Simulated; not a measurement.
Na2S: a vibration from a frozen displacement

The calculation used an electronic-structure code, DFT PBEsol, scalar-relativistic, plane waves, PAW. The runs took a 420 eV cutoff, a Γ-centred 8×8×8 mesh and Gaussian smearing (0.05 eV). No spin polarisation. Energies are free energies at this smearing, counted from the undisturbed cell; pressure is positive in compression.

Zero of the scan (as given, not relaxed at this level; it stands at -0.3 GPa):

```
CELL_PARAMETERS angstrom
0.00000 3.26300 3.26300
3.26300 0.00000 3.26300
3.26300 3.26300 0.00000
ATOMIC_POSITIONS crystal
Na 0.25000 0.25000 0.25000
Na 0.75000 0.75000 0.75000
S 0.00000 0.00000 0.00000
```

Every Na atom is moved by x along the Cartesian unit vector (0.577, 0.577, 0.577); the cell and all other atoms stay fixed. The cell's volume is 69.48 Å³; the moved atoms weigh 45.980 u together and the others 32.060 u. Some rows repeat others by symmetry and weren't run.

| x (Å) | ΔE (meV/cell) | total force on the moved atoms along the move (eV/Å) | pressure (GPa) |
| --- | --- | --- | --- |
| -0.5000 | 447.99 | 2.2307 | 2.7480 |
| -0.4375 | 323.75 | 1.7610 | 1.9614 |
| -0.3750 | 226.12 | 1.3759 | 1.3139 |
| -0.3125 | 150.38 | 1.0574 | 0.7902 |
| -0.2500 | 92.87 | 0.7903 | 0.3778 |
| -0.1875 | 50.80 | 0.5614 | 0.0667 |
| -0.1250 | 22.13 | 0.3597 | -0.1505 |
| -0.0625 | 5.47 | 0.1756 | -0.2788 |
| 0.0000 | 0.00 | 0.0000 | -0.3213 |
| 0.0625 | 5.47 | -0.1756 | -0.2788 |
| 0.1250 | 22.13 | -0.3597 | -0.1505 |
| 0.1875 | 50.80 | -0.5614 | 0.0667 |
| 0.2500 | 92.87 | -0.7903 | 0.3778 |
| 0.3125 | 150.38 | -1.0574 | 0.7902 |
| 0.3750 | 226.12 | -1.3759 | 1.3139 |
| 0.4375 | 323.75 | -1.7610 | 1.9614 |
| 0.5000 | 447.99 | -2.2307 | 2.7480 |

**Question.** What frequency belongs to this motion?

**Answer.** The force constant is k = −dF/dx = 2.810 eV/Å², from the parabola through x = -0.0625, 0 and 0.0625. In every cell the moved atoms swing against the rest, so the mass is μ = m₁m₂/(m₁ + m₂) = 18.889 u, and ν̃ = 521.5 cm⁻¹ × √(|k|/μ) = 201 cm⁻¹. To first order in x, and within 1 %, the force on every atom lies along the move and, within each of the two groups, in proportion to the atom's mass, so this is itself a mode at the zone centre of this cell, taken without macroscopic field (the transverse frequency in a polar insulator).

**Question.** How far does the harmonic law reach?

**Answer.** At x = -0.500 Å, kx²/2 = 351.26 meV against the computed 447.99 meV (+27.5 %): the well stiffens in this direction at large amplitude.

**Question.** The pressure changes with x². What does that say about the frequency under compression?

**Answer.** With E = k(V)x²/2, k ∝ V^(−2γ) and x scaling with the cell as V^(1/3), P − P0 = −∂E/∂V = (2γ − 2/3) ΔE/V. At x = 0.1250 Å, V(P − P0) = 69.48 × 0.17075 / 160.2 eV = 74.05 meV and ΔE = 22.13 meV, so γ = 1/3 + V(P − P0)/(2ΔE) = 2.01. This is the Grüneisen parameter of the motion under uniform scaling of the cell: shrinking the cell evenly by 1 % in volume raises the frequency by about 2.01 %.

Run times: 9 of the runs behind this (PBEsol single point; inputs of 3 atoms) took 2.1 to 7.3 s of wall time each (median 5 s), on one thread of Arm Neoverse V2. Launch command: `dft run input.yaml --threads 1 --pin off --max-ram 2560MiB --backend cpu --events-out ev --progress --plain --runs-dir out`. The hosts were shared, and the program was a development build.
